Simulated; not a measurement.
What does this script print? It uses an electronic-structure code, Python API.

`csh.py`:
```python
"""Which structure of CsH is lowest in energy, after relaxing cells and atoms."""

import warnings

import dft as az
import numpy as np
import spglib

PHASES = {
    "Pm-3m": (
        [(3.818409, 0.0, 0.0), (0.0, 3.818409, 0.0), (0.0, 0.0, 3.818409)],
        [
            ("Cs", (0.0, 0.0, 0.0)),
            ("H", (0.5, 0.5, 0.5)),
        ],
    ),
    "Fm-3m": (
        [(0.0, 3.188, 3.188), (3.188, 0.0, 3.188), (3.188, 3.188, 0.0)],
        [
            ("Cs", (0.0, 0.0, 0.0)),
            ("H", (0.5, 0.5, 0.5)),
        ],
    ),
}


def build(vectors, sites):
    crystal = az.Crystal(lattice=az.Lattice.of(vectors))
    for symbol, position in sites:
        crystal = crystal.atom(symbol, position)
    return crystal


def compute(name, crystal):
    calc = (
        crystal.calculation()
        .functional(az.Functional.PBESOL)
        .basis(520)
        .kpoints(spacing=0.44)
        .occupations("fixed")
        .stress()
        .band_table()
    )
    calc = calc.relax(force_tolerance=0.03, max_steps=60, cell=True)
    return calc.run(threads=1)


def space_group(outcome):
    sites = outcome.report["lattice"]["sites"]
    kinds = sorted({site["symbol"] for site in sites})
    cell = (outcome.lattice.cell_ang, [site["position_frac"] for site in sites], [kinds.index(site["symbol"]) for site in sites])
    return spglib.get_spacegroup(cell, symprec=0.01)


def volume_per_atom(outcome):
    return abs(np.linalg.det(outcome.lattice.cell_ang)) / len(outcome.lattice.sites)


def main() -> None:
    warnings.simplefilter("ignore", az.DeckWarning)

    phases = {name: build(*cell) for name, cell in PHASES.items()}

    done = {}
    for name, crystal in phases.items():
        try:
            done[name] = compute(name, crystal)
        except az.NonConvergedError as error:
            print(name, "did not converge:", str(error)[:120])

    energy = {name: o.report["energy_sigma0_ev"] / len(o.lattice.sites) for name, o in done.items()}
    lowest = min(energy.values())
    rows = [(name, len(o.lattice.sites), 1000 * (energy[name] - lowest), space_group(o), volume_per_atom(o)) for name, o in done.items()]
    rows.sort(key=lambda row: row[2])
    print("     phase       atoms  dE (meV/atom)  space group  V (A^3/atom)")
    for row in rows:
        print(f"{str(row[0]):>10}  {row[1]:10d}  {row[2]:13.1f}  {str(row[3]):>11}  {row[4]:12.3f}")


if __name__ == "__main__":
    main()
```

`python csh.py` gives:
```text
     phase       atoms  dE (meV/atom)  space group  V (A^3/atom)
     Fm-3m           2            0.0  Fm-3m (225)        30.539
     Pm-3m           2           15.8  Pm-3m (221)        25.879
```

By space group at the end of each run: Fm-3m (+0 meV an atom, 30.5 Å³) and Pm-3m (+16 meV an atom, 25.9 Å³).

Caveats:
- The k-point mesh is coarse, and energy and stress weren't tested for convergence.
- The cells come from databases of deposited and of computed structures, and not all need be stable phases.
- The ranking holds among these structures alone, at zero temperature; the ground state may be another structure. Differences under 10 to 15 meV an atom lie within the error of mesh and functional.
- The whole script took 12 s on 1 thread of Arm Neoverse N1, on a shared host, peak memory 0.39 GiB.
